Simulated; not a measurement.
Runs of the program on NbIr. Symmetry: P4/mmm, No. 123, tetragonal system. The conventional cell has a = 2.850 Å, b = 2.850 Å, c = 3.861 Å, α = 90.00°, β = 90.00°, γ = 90.00°. Ir (site symmetry 4/mmm) is surrounded by 8 Nb at 2.79 Å and 4 Ir at 2.85 Å. Around Nb (site symmetry 4/mmm) lie 8 Ir at 2.79 Å and 4 Nb at 2.85 Å.

| level | cell | target pressure (GPa) | gap on the mesh (eV) | pressure (GPa) | relaxed volume (Å³/atom) |
| --- | --- | --- | --- | --- | --- |
| PBEsol | relaxed to 20 GPa | 20 | none | 20.0 | - |
| PBEsol | relaxed to 5 GPa | 5 | none | 5.0 | - |
| BLYP | relaxed | - | none | 0.0 | (a) |
| PBEsol | relaxed to 30 GPa | 30 | none | 30.0 | - |
| PBEsol | relaxed to 2 GPa | 2 | none | 2.0 | - |
| PBEsol | relaxed | 0 | none | 0.0 | 15.54 |
| LDA | relaxed | - | none | 0.0 | 15.27 |
| RPBE | relaxed | - | none | 0.0 | 16.27 |
| PBEsol | relaxed | - | none | 0.0 | 15.54 |
| revPBE | relaxed | - | none | 0.0 | 16.20 |
| PBEsol | relaxed to 10 GPa | 10 | none | 10.0 | - |

Alike in all rows: task relaxation of cell and atoms; potentials or basis built-in PAW; no spin polarisation; k mesh 9 × 9 × 7; cutoff (eV) 420; smearing fermi-dirac 0.05 eV.

**Question.** Estimate the missing entries.

**Answer.** (a) 16.75.

Caveats: the plane-wave basis is chosen anew once the cell has moved, so the energies of steps on either side of that aren't comparable; the PAW data sets come from PBE, with cores solved anew for the run's functional, which leaves a small shift of forces and pressure.

A k mesh can miss the band edges, and the runs leave out spin-orbit coupling on Ir, Nb.

A gap of «none» marks a metal or a gap under the smearing width.

Runs at the PBE level aren't shown here.

Wall-clock times with 2 atoms in the input: RPBE cell relaxation, 5.7 s; revPBE cell relaxation, 6 s; BLYP cell relaxation, 6.7 s; PBEsol cell relaxation (7 runs), 5.7 to 7.3 s each; LDA cell relaxation, 6.9 s. They ran on 2 threads of Arm Neoverse V1. Launch command: `dft run input.yaml --threads 2 --pin off --max-ram 5632MiB --backend cpu --events-out ev --progress --plain --runs-dir out`. Each time covers all that its run computed. The hosts were shared with other jobs. The program was a development build.
